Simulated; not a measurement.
# HfCl4 (P2/c) under several functionals

Plane-wave DFT with scalar-relativistic PAW potentials. The same structure was relaxed (cell and atoms, symmetry kept) in separate runs at each level. No spin polarisation.

Problem. How do the levels LDA, PBE, PBE+D3(BJ) compare?

Solution.
| level | cutoff (eV) | k mesh | V (Å³/atom) | a (Å) | b (Å) | c (Å) | β (°) | gap (eV) |
| --- | --- | --- | --- | --- | --- | --- | --- | --- |
| LDA | 420 | 4×4×4 | 24.954 | 6.124 | 7.136 | 6.040 | 109.029 | 3.68 |
| PBE+D3(BJ) | 420 | 4×4×4 | 27.669 | 6.344 | 7.427 | 6.198 | 108.651 | 3.97 |
| PBE | 420 | 4×4×4 | 35.463 | 7.044 | 8.323 | 6.311 | 106.599 | 4.19 |

The usual order of volumes, LDA < PBE, holds here (24.954, 35.463 Å³/atom). As a rule LDA overbinds; PBE's gradient term for exchange weakens bonds. Adding D3 to PBE changes the volume by -22.0 %; the term is attractive, so it pulls cells in, most where layers or molecules are weakly bound. Each gap belongs to its own cell, so it mixes the functional's effect with that of the volume; gaps are the least found on the k mesh or on a band path.

Spin-orbit coupling is left out, which matters for the bands of heavy elements.

Cost: 3 runs of about 8.4 core-minutes in all, on Arm Neoverse V2 (shared hosts).